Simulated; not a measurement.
# ZrO2: Al on a Zr site

Aim: put Al on a Zr site into a supercell of ZrO2, relax it, and see where its spin, its levels and any extra charge sit.

Computed with an electronic-structure code (DFT PBE, scalar-relativistic, plane waves, PAW, unless a step's input says otherwise).

### Step 1. The structure to begin with

Symmetry: P2_1/c, No. 14, monoclinic system. Conventional cell: a = 5.149 Å, b = 5.202 Å, c = 5.323 Å, α = 90.00°, β = 99.16°, γ = 90.00°. Zr (site symmetry 1) has 7 O at 2.05 to 2.27 Å as nearest neighbours. Around O (site symmetry 1) lie 4 Zr at 2.15 to 2.27 Å. O (site symmetry 1) has 3 Zr at 2.05 to 2.16 Å as nearest neighbours.

Coordinates:

```cif
data_structure
_symmetry_space_group_name_H-M 'P 1'
_symmetry_Int_Tables_number 1
_cell_length_a 8.5545
_cell_length_b 8.5545
_cell_length_c 9.5204
_cell_angle_alpha 108.052
_cell_angle_beta 110.777
_cell_angle_gamma 105.090
_cell_volume 563.04
loop_
_atom_site_label
_atom_site_type_symbol
_atom_site_fract_x
_atom_site_fract_y
_atom_site_fract_z
_atom_site_occupancy
Zr1 Zr 0.11825 0.87565 0.03360 1
Zr2 Zr 0.11825 0.37565 0.53360 1
Zr3 Zr 0.61825 0.37565 0.03360 1
Zr4 Zr 0.61825 0.87565 0.53360 1
Zr5 Zr 0.59205 0.58465 0.71640 1
Zr6 Zr 0.59205 0.08465 0.21640 1
Zr7 Zr 0.09205 0.08465 0.71640 1
Zr8 Zr 0.09205 0.58465 0.21640 1
Zr9 Zr 0.38175 0.12435 0.46640 1
Zr10 Zr 0.38175 0.62435 0.96640 1
Zr11 Zr 0.88175 0.62435 0.46640 1
Zr12 Zr 0.88175 0.12435 0.96640 1
Zr13 Zr 0.90795 0.41535 0.78360 1
Zr14 Zr 0.90795 0.91535 0.28360 1
Zr15 Zr 0.40795 0.91535 0.78360 1
Zr16 Zr 0.40795 0.41535 0.28360 1
O1 O 0.34655 0.88245 0.98490 1
O2 O 0.34655 0.38245 0.48490 1
O3 O 0.84655 0.38245 0.98490 1
O4 O 0.84655 0.88245 0.48490 1
O5 O 0.14755 0.86165 0.26510 1
O6 O 0.14755 0.36165 0.76510 1
O7 O 0.64755 0.36165 0.26510 1
O8 O 0.64755 0.86165 0.76510 1
O9 O 0.15345 0.11755 0.51510 1
O10 O 0.15345 0.61755 0.01510 1
O11 O 0.65345 0.61755 0.51510 1
O12 O 0.65345 0.11755 0.01510 1
O13 O 0.35245 0.13835 0.23490 1
O14 O 0.35245 0.63835 0.73490 1
O15 O 0.85245 0.63835 0.23490 1
O16 O 0.85245 0.13835 0.73490 1
O17 O 0.86895 0.66110 0.86155 1
O18 O 0.86895 0.16110 0.36155 1
O19 O 0.36895 0.16110 0.86155 1
O20 O 0.36895 0.66110 0.36155 1
O21 O 0.54955 0.50740 0.88845 1
O22 O 0.54955 0.00740 0.38845 1
O23 O 0.04955 0.00740 0.88845 1
O24 O 0.04955 0.50740 0.38845 1
O25 O 0.63105 0.33890 0.63845 1
O26 O 0.63105 0.83890 0.13845 1
O27 O 0.13105 0.83890 0.63845 1
O28 O 0.13105 0.33890 0.13845 1
O29 O 0.95045 0.49260 0.61155 1
O30 O 0.95045 0.99260 0.11155 1
O31 O 0.45045 0.99260 0.61155 1
O32 O 0.45045 0.49260 0.11155 1
```

The runs take a perfect supercell of 48 atoms; the defect goes to fractional position (0.118, 0.876, 0.034).

### Step 2. The perfect supercell

Input file input.yaml:

```yaml
crystal:
  lattice:
    - [4.300938, -5.2023, 5.255159]
    - [-4.300938, -5.2023, -5.255159]
    - [5.996462, 5.2023, -5.255159]
  atoms:
    - { symbol: Zr, position: [0.11825, 0.87565, 0.0336] }
    - { symbol: Zr, position: [0.11825, 0.37565, 0.5336] }
    - { symbol: Zr, position: [0.61825, 0.37565, 0.0336] }
    - { symbol: Zr, position: [0.61825, 0.87565, 0.5336] }
    - { symbol: Zr, position: [0.59205, 0.58465, 0.7164] }
    - { symbol: Zr, position: [0.59205, 0.08465, 0.2164] }
    - { symbol: Zr, position: [0.09205, 0.08465, 0.7164] }
    - { symbol: Zr, position: [0.09205, 0.58465, 0.2164] }
    - { symbol: Zr, position: [0.38175, 0.12435, 0.4664] }
    - { symbol: Zr, position: [0.38175, 0.62435, 0.9664] }
    - { symbol: Zr, position: [0.88175, 0.62435, 0.4664] }
    - { symbol: Zr, position: [0.88175, 0.12435, 0.9664] }
    - { symbol: Zr, position: [0.90795, 0.41535, 0.7836] }
    - { symbol: Zr, position: [0.90795, 0.91535, 0.2836] }
    - { symbol: Zr, position: [0.40795, 0.91535, 0.7836] }
    - { symbol: Zr, position: [0.40795, 0.41535, 0.2836] }
    - { symbol: O, position: [0.34655, 0.88245, 0.9849] }
    - { symbol: O, position: [0.34655, 0.38245, 0.4849] }
    - { symbol: O, position: [0.84655, 0.38245, 0.9849] }
    - { symbol: O, position: [0.84655, 0.88245, 0.4849] }
    - { symbol: O, position: [0.14755, 0.86165, 0.2651] }
    - { symbol: O, position: [0.14755, 0.36165, 0.7651] }
    - { symbol: O, position: [0.64755, 0.36165, 0.2651] }
    - { symbol: O, position: [0.64755, 0.86165, 0.7651] }
    - { symbol: O, position: [0.15345, 0.11755, 0.5151] }
    - { symbol: O, position: [0.15345, 0.61755, 0.0151] }
    - { symbol: O, position: [0.65345, 0.61755, 0.5151] }
    - { symbol: O, position: [0.65345, 0.11755, 0.0151] }
    - { symbol: O, position: [0.35245, 0.13835, 0.2349] }
    - { symbol: O, position: [0.35245, 0.63835, 0.7349] }
    - { symbol: O, position: [0.85245, 0.63835, 0.2349] }
    - { symbol: O, position: [0.85245, 0.13835, 0.7349] }
    - { symbol: O, position: [0.86895, 0.6611, 0.86155] }
    - { symbol: O, position: [0.86895, 0.1611, 0.36155] }
    - { symbol: O, position: [0.36895, 0.1611, 0.86155] }
    - { symbol: O, position: [0.36895, 0.6611, 0.36155] }
    - { symbol: O, position: [0.54955, 0.5074, 0.88845] }
    - { symbol: O, position: [0.54955, 0.0074, 0.38845] }
    - { symbol: O, position: [0.04955, 0.0074, 0.88845] }
    - { symbol: O, position: [0.04955, 0.5074, 0.38845] }
    - { symbol: O, position: [0.63105, 0.3389, 0.63845] }
    - { symbol: O, position: [0.63105, 0.8389, 0.13845] }
    - { symbol: O, position: [0.13105, 0.8389, 0.63845] }
    - { symbol: O, position: [0.13105, 0.3389, 0.13845] }
    - { symbol: O, position: [0.95045, 0.4926, 0.61155] }
    - { symbol: O, position: [0.95045, 0.9926, 0.11155] }
    - { symbol: O, position: [0.45045, 0.9926, 0.61155] }
    - { symbol: O, position: [0.45045, 0.4926, 0.11155] }
basis:
  ecutwfc: 420
  fft_grid_basis: typed
kpoints:
  mp_grid: { grid: [2, 2, 2] }
hamiltonian:
  xc: pbe
  pseudopotentials: { kind: paw }
scf:
  occupations: { method: gaussian, width: 0.05 }
output:
  forces: true
  stress: false
  eigenvalues: true
  bader: false
  write_density: true
  volumetric_format: npy
```

Launch:

```sh
$ dft run input.yaml --threads 4 --pin off --max-ram 10240MiB --backend cpu --events-out ev --progress --plain --runs-dir out
```

The log of the run, cut to the lines that bear on the results:

```text
Warning: RAYON_NUM_THREADS=4 ignored (pool sized by the plan → 4); use --threads N
[...]
Pseudopotentials: kind: paw
Pseudopotential: Zr, paw, valence charge 12, recommended cutoff 420 eV (normal), Zr.paw
Pseudopotential: O, paw, valence charge 6, recommended cutoff 420 eV (normal), O.paw
Functional definition: PBE
[...]
Crystal: 48 atoms, lattice volume = 563.039 Å³
Basis set: ecut = 420 eV, 11017 PW (Γ), exchange–correlation on 120×120×128 points (8 copies of the dense FFT grid, shifted against one another)
Bands: 240, of which v1, the nominal top of the filled ones, is band 192 counted from 1 (191 counted from 0)
Symmetry: 16 space group operations
Space group: P21/c (ITA 14), of the structure as read, at distance tolerance 8.3e-5 Å
[...]
SCF iter   7: F=-85184.302864 eV  HF=-85184.302864 eV  |F-HF|=1.13e-7  |Δ(HF+E_count)|=   5.53e-7  Δρ=4.09e-6  dr2=9.61e-8  ethr=2.60e-11  ⟨swp⟩=8.3  Hψ=5398  notcnv=0
[...]
SCF converged after 7 iterations
Free energy (F): -85184.302864 eV
[...]
E sigma→0 (E₀):  -85184.302864 eV
Fermi energy:    12.361803 eV
[...]
--- Forces (eV/Å), atoms counted from 1 ---
  atom   1  Zr     0.00208783     0.11191237     0.08308064
  atom   2  Zr     0.00208783     0.11191237     0.08308064
  atom   3  Zr     0.00208783     0.11191237     0.08308064
  atom   4  Zr     0.00208783     0.11191237     0.08308064
  atom   5  Zr    -0.00208783     0.11191237    -0.08308064
  atom   6  Zr    -0.00208783     0.11191237    -0.08308064
  atom   7  Zr    -0.00208783     0.11191237    -0.08308064
  atom   8  Zr    -0.00208783     0.11191237    -0.08308064
[...]
--- Band table (eV; the first three rows and the last of 6) ---
[...]
```

Wall time 9.3 s (4 threads of Intel Xeon Platinum 8488C (Sapphire Rapids), shared host); peak memory 3.1 GiB.

### Step 3. Relaxing the defect cell


input.yaml, as its differences from that of step 2:

```diff
@@ -6,3 +6,3 @@
   atoms:
-    - { symbol: Zr, position: [0.11825, 0.87565, 0.0336] }
+    - { symbol: Al, position: [0.1217881551, 0.872052583, 0.033497007], spin: 0.5 }
     - { symbol: Zr, position: [0.11825, 0.37565, 0.5336] }
@@ -22,3 +22,3 @@
     - { symbol: Zr, position: [0.40795, 0.41535, 0.2836] }
-    - { symbol: O, position: [0.34655, 0.88245, 0.9849] }
+    - { symbol: O, position: [0.3486978965, 0.8853759127, 0.9863465004], spin: 0.5 }
     - { symbol: O, position: [0.34655, 0.38245, 0.4849] }
@@ -26,3 +26,3 @@
     - { symbol: O, position: [0.84655, 0.88245, 0.4849] }
-    - { symbol: O, position: [0.14755, 0.86165, 0.2651] }
+    - { symbol: O, position: [0.1499479299, 0.8610902753, 0.2625163857], spin: 0.5 }
     - { symbol: O, position: [0.14755, 0.36165, 0.7651] }
@@ -31,6 +31,6 @@
     - { symbol: O, position: [0.15345, 0.11755, 0.5151] }
-    - { symbol: O, position: [0.15345, 0.61755, 0.0151] }
+    - { symbol: O, position: [0.1611927017, 0.6176452201, 0.0134285024] }
     - { symbol: O, position: [0.65345, 0.61755, 0.5151] }
     - { symbol: O, position: [0.65345, 0.11755, 0.0151] }
-    - { symbol: O, position: [0.35245, 0.13835, 0.2349] }
+    - { symbol: O, position: [0.3513634647, 0.1326749141, 0.2342931453], spin: 0.5 }
     - { symbol: O, position: [0.35245, 0.63835, 0.7349] }
@@ -38,3 +38,3 @@
     - { symbol: O, position: [0.85245, 0.13835, 0.7349] }
-    - { symbol: O, position: [0.86895, 0.6611, 0.86155] }
+    - { symbol: O, position: [0.8687165895, 0.6646528524, 0.8652930907], spin: 0.5 }
     - { symbol: O, position: [0.86895, 0.1611, 0.36155] }
@@ -44,3 +44,3 @@
     - { symbol: O, position: [0.54955, 0.0074, 0.38845] }
-    - { symbol: O, position: [0.04955, 0.0074, 0.88845] }
+    - { symbol: O, position: [0.0492548234, 0.0147017182, 0.8867164618], spin: 0.5 }
     - { symbol: O, position: [0.04955, 0.5074, 0.38845] }
@@ -51,5 +51,7 @@
     - { symbol: O, position: [0.95045, 0.4926, 0.61155] }
-    - { symbol: O, position: [0.95045, 0.9926, 0.11155] }
+    - { symbol: O, position: [0.950171537, 0.9942098052, 0.1167514132], spin: 0.5 }
     - { symbol: O, position: [0.45045, 0.9926, 0.61155] }
     - { symbol: O, position: [0.45045, 0.4926, 0.11155] }
+magnetization:
+  spin_polarized: true
 basis:
@@ -67,5 +69,10 @@
   stress: false
-  eigenvalues: true
+  eigenvalues: false
   bader: false
-  write_density: true
+  write_density: false
   volumetric_format: npy
+  populations: true
+relax:
+  adjacent_minimum: "off"
+  max_steps: 25
+  f_tol: 0.05
```

Launch:

```sh
$ dft run input.yaml --threads 4 --pin off --max-ram 10240MiB --backend cpu --events-out ev --progress --plain --runs-dir out
```

The log of the run:

```text
settings of this run that can trade accuracy for cost: output.eigenvalues: false. Do not mix this run's numbers with those of runs without the same settings; the input reference describes each key
Warning: RAYON_NUM_THREADS=4 ignored (pool sized by the plan → 4); use --threads N
Engine: dft, x86_64-unknown-linux-gnu
[... 1 set-up line as earlier in the session ...]
Pseudopotential: Al, paw, valence charge 3, recommended cutoff 420 eV (normal), Al.paw
[... 3 set-up lines as earlier in the session ...]
  parameter kappa = 0.804
  parameter beta = 0.06672455060314922
  exchange = pbe_x(kappa = kappa, mu = beta*pi^2/3)
  correlation = pbe_c(beta = beta)
Crystal: 48 atoms, lattice volume = 563.039 Å³
Basis set: ecut = 420 eV, 11017 PW (Γ), exchange–correlation on 120×120×128 points (8 copies of the dense FFT grid, shifted against one another)
Bands: 238, of which v1, the nominal top of the filled ones, is band 188 counted from 1 (187 counted from 0)
Symmetry: 1 space group operations
Space group: P1 (ITA 1), of the structure as read, at distance tolerance 8.3e-5 Å
Magnetic group: BNS 1.1 (UNI 1), of the structure as read, at distance tolerance 8.3e-5 Å
k-points: 8
Non-local potential: Al, projectors of the file, l = 0: 2, l = 1: 2, l = 2: 1
Non-local potential: Zr, projectors of the file, l = 0: 3, l = 1: 2, l = 2: 2, l = 3: 2
Non-local potential: O, projectors of the file, l = 0: 2, l = 1: 2, l = 2: 1
PAW form: soft (Blöchl's): semilocal exchange-correlation on the pseudo side does not see the compensation charge
PAW one-centre angular grid: Al, 110 points (default); XC on 64 Gauss nodes
PAW one-centre angular grid: Zr, 590 points (default); XC on 64 Gauss nodes
PAW one-centre angular grid: O, 110 points (default); XC on 64 Gauss nodes
Initial density: superposition of atomic densities (chi_scale 0.1, normalization cell, long waves kept (reshape's long-wave potential 0.22 eV rms))
Starting moments: Σ|m| = 3.5 μB on 7 of 48 sites
Initial wavefunctions: pseudopotential atomic-orbital guess
Functional: x = pbe(κ = 0.804, μ = 0.2195149727645171), c = pbe(β = 0.06672455060314922)
SCF iter   1: F=—  HF=-81530.203097 eV  |F-HF|=—  |Δ(HF+E_count)|=         —  Δρ=3.63e-2 (↑3.63e-2 ↓3.22e-2)  dr2=4.14e1  dr2_m=4.64e-1  M=1.000 μB ∫|m|=1.773 μB  β_m=0.30  ethr=3.10e-3  ⟨swp⟩=4.9  Hψ=14197  notcnv=0  defer=162
Mixer restart at iter 1: flushing history
preconditioner: auto → Kerker (q_TF=auto, 2.550 Å⁻¹)  [metal: Δε(μ)=0.008 eV  Ē_g=16.556 eV  σ=0.050 eV  W_gap=0.09  n_scr=160 (ndim 8)  ℏωp=29.1 eV  f_vac=0.000  D(μ)=14.36/eV (n_scr^D=90)]
spin=Collinear: Kerker preconditioning applied to the charge; magnetization (m = ρ↑ − ρ↓) channel mixes plain (no charge-response kernel on spin).
SCF iter   2: F=—  HF=-81527.310443 eV  |F-HF|=—  |Δ(HF+E_count)|=    2.89e0  Δρ=2.38e-2 (↑2.38e-2 ↓2.31e-2)  dr2=2.11e1  dr2_m=2.88e-1  M=1.000 μB ∫|m|=1.537 μB  β_m=0.56  ethr=3.10e-3  ⟨swp⟩=2.0  Hψ=4480  notcnv=0  defer=704
SCF iter   3: F=—  HF=-81531.830656 eV  |F-HF|=—  |Δ(HF+E_count)|=    4.52e0  Δρ=1.03e-2 (↑8.68e-3 ↓1.03e-2)  dr2=3.62e0  dr2_m=6.58e-2  M=1.000 μB ∫|m|=1.249 μB  β_m=0.71  ethr=3.10e-3  ⟨swp⟩=2.4  Hψ=5812  notcnv=0  defer=701
SCF iter   4: F=—  HF=-81531.989908 eV  |F-HF|=—  |Δ(HF+E_count)|=   1.59e-1  Δρ=6.52e-3 (↑4.65e-3 ↓6.52e-3)  dr2=4.76e-1  dr2_m=5.36e-2  M=0.700 μB ∫|m|=0.912 μB  β_m=0.83  ethr=9.65e-4  ⟨swp⟩=2.3  Hψ=6041  notcnv=0  defer=688
SCF iter   5: F=—  HF=-81532.226719 eV  |F-HF|=—  |Δ(HF+E_count)|=   2.37e-1  Δρ=2.76e-3 (↑2.69e-3 ↓2.76e-3)  dr2=1.84e-1  dr2_m=6.23e-3  M=0.744 μB ∫|m|=0.891 μB  β_m=0.88  ethr=1.27e-4  ⟨swp⟩=2.1  Hψ=5880  notcnv=0  defer=689
SCF iter   6: F=—  HF=-81532.251791 eV  |F-HF|=—  |Δ(HF+E_count)|=         —  Δρ=2.13e-3 (↑1.81e-3 ↓2.13e-3)  dr2=8.65e-2  dr2_m=4.92e-3  M=0.565 μB ∫|m|=0.702 μB  β_m=0.88  ethr=4.91e-5  ⟨swp⟩=2.1  Hψ=5847  notcnv=0  defer=686
Mixer restart at iter 6: flushing history
[... 119 lines left out ...]
    - { symbol: O, position: [0.8421800516228367, 0.3795866256063243, 0.9860054062779509] }
    - { symbol: O, position: [0.8440119323446468, 0.8816487977886838, 0.48372115464283194] }
    - { symbol: O, position: [0.14857119945959812, 0.8595709781225345, 0.24306561790180248] }
    - { symbol: O, position: [0.14796023728631635, 0.355682933595975, 0.7557268069676973] }
    - { symbol: O, position: [0.6469710182682464, 0.35901117597653803, 0.26582838044519946] }
    - { symbol: O, position: [0.6489562409381282, 0.8622528167988848, 0.7653182165001067] }
    - { symbol: O, position: [0.15131683082410172, 0.10947563135906718, 0.506261544070787] }
    - { symbol: O, position: [0.15513982007581215, 0.5796397880415542, 0.013806460661012737] }
    - { symbol: O, position: [0.6565424893804155, 0.6185183305629829, 0.5175300205541248] }
    - { symbol: O, position: [0.6465204157370094, 0.11134308447946029, 0.01288086262943855] }
    - { symbol: O, position: [0.34496140997306945, 0.13884334144355284, 0.23033654824982275] }
    - { symbol: O, position: [0.35650138062337994, 0.6420368946794828, 0.738722255768632] }
    - { symbol: O, position: [0.8563788505276578, 0.6427628694647267, 0.23600211615048766] }
    - { symbol: O, position: [0.8565622328871162, 0.14059974127694788, 0.7379716044646706] }
    - { symbol: O, position: [0.8969650541412736, 0.6795395689492669, 0.8755419130842593] }
    - { symbol: O, position: [0.8669007660480064, 0.16051586632631748, 0.3549235483909456] }
    - { symbol: O, position: [0.36707440698987504, 0.16184640916576185, 0.8601725228544391] }
    - { symbol: O, position: [0.3700945939198027, 0.663743854576023, 0.3617795225791778] }
    - { symbol: O, position: [0.5583152800494862, 0.5123904077320129, 0.8943531024430211] }
    - { symbol: O, position: [0.5566515160806061, 0.01535246983142459, 0.3954001034314688] }
    - { symbol: O, position: [0.05708375636819682, 0.011308203669273709, 0.8959002324293448] }
    - { symbol: O, position: [0.05403813853336824, 0.5118692941516959, 0.38957429084962264] }
    - { symbol: O, position: [0.635671505382475, 0.34339240536336796, 0.6455959947374679] }
    - { symbol: O, position: [0.6272284823645738, 0.838675383735825, 0.13541260396151292] }
    - { symbol: O, position: [0.12933693087277687, 0.8378116826927675, 0.6401133342017178] }
    - { symbol: O, position: [0.13028687554491467, 0.3362131906490218, 0.14550185036167174] }
    - { symbol: O, position: [0.9489945825121479, 0.49064908683885033, 0.6081451979040339] }
    - { symbol: O, position: [0.95134350595751, 0.9924087247169026, 0.10668550668499988] }
    - { symbol: O, position: [0.4445754715986833, 0.9895165679417588, 0.6096485146240317] }
    - { symbol: O, position: [0.45287857528329944, 0.4927978001840754, 0.11369815494852775] }
--- Löwdin populations: 48 sites ---
  site symbol       q [e]    m [muB]
     0     Al      1.8585    -0.0075
     1     Zr     10.5582    -0.0034
     2     Zr     10.5666    -0.0032
     3     Zr     10.5650    -0.0014
     4     Zr     10.5376    -0.0096
     5     Zr     10.5507    -0.0021
     6     Zr     10.5550    -0.0073
     7     Zr     10.5464    -0.0073
     8     Zr     10.5369    -0.0020
     9     Zr     10.5615    -0.0051
    10     Zr     10.5615    -0.0037
    11     Zr     10.5459    -0.0105
    12     Zr     10.5584    -0.0139
    13     Zr     10.5381    -0.0039
    14     Zr     10.5543    -0.0030
    15     Zr     10.5589    -0.0038
    16      O      6.7186     0.0217
    17      O      6.6915     0.0053
    18      O      6.6879     0.0063
    19      O      6.6956     0.0017
    20      O      6.7263     0.0148
    21      O      6.6849     0.0105
    22      O      6.6924     0.0045
    23      O      6.6890     0.0023
    24      O      6.6901     0.0043
    25      O      6.6137     0.0978
    26      O      6.6938     0.0055
    27      O      6.6903     0.0029
    28      O      6.6905     0.0048
    29      O      6.6955     0.0018
    30      O      6.6888     0.0030
    31      O      6.6893     0.0014
    32      O      6.6522     0.2173
    33      O      6.6428     0.0235
    34      O      6.6315     0.0343
    35      O      6.6370     0.0091
    36      O      6.6341     0.0306
    37      O      6.6271     0.0093
    38      O      6.6610     0.1145
    39      O      6.6457     0.0245
    40      O      6.6466     0.0182
    41      O      6.6374     0.0135
    42      O      6.6200     0.0186
    43      O      6.6127     0.0884
    44      O      6.6211     0.0461
    45      O      6.6508     0.0542
    46      O      6.6410     0.0120
    47      O      6.6382     0.0143
  spilling = 0.004291 (of n_electrons = 375.000000)
settings of this run that can trade accuracy for cost: output.eigenvalues: false. Do not mix this run's numbers with those of runs without the same settings; the input reference describes each key
```

Run time: 5.5 min. Hardware: 4 threads of Intel Xeon Platinum 8488C (Sapphire Rapids), shared host; peak memory 3.8 GiB.

```
step  energy from step 1 (eV)  largest force component (eV/Å)
   1                    0.000                           1.788
   2                   -0.511                           1.027
   3                   -0.678                           0.690
   4                   -0.848                           0.384
   5                   -0.987                           0.205
   6                   -1.011                           0.143
   7                   -1.014                           0.040
   8                   -1.014                           0.040
```

(Continued in part 2 of 3.)
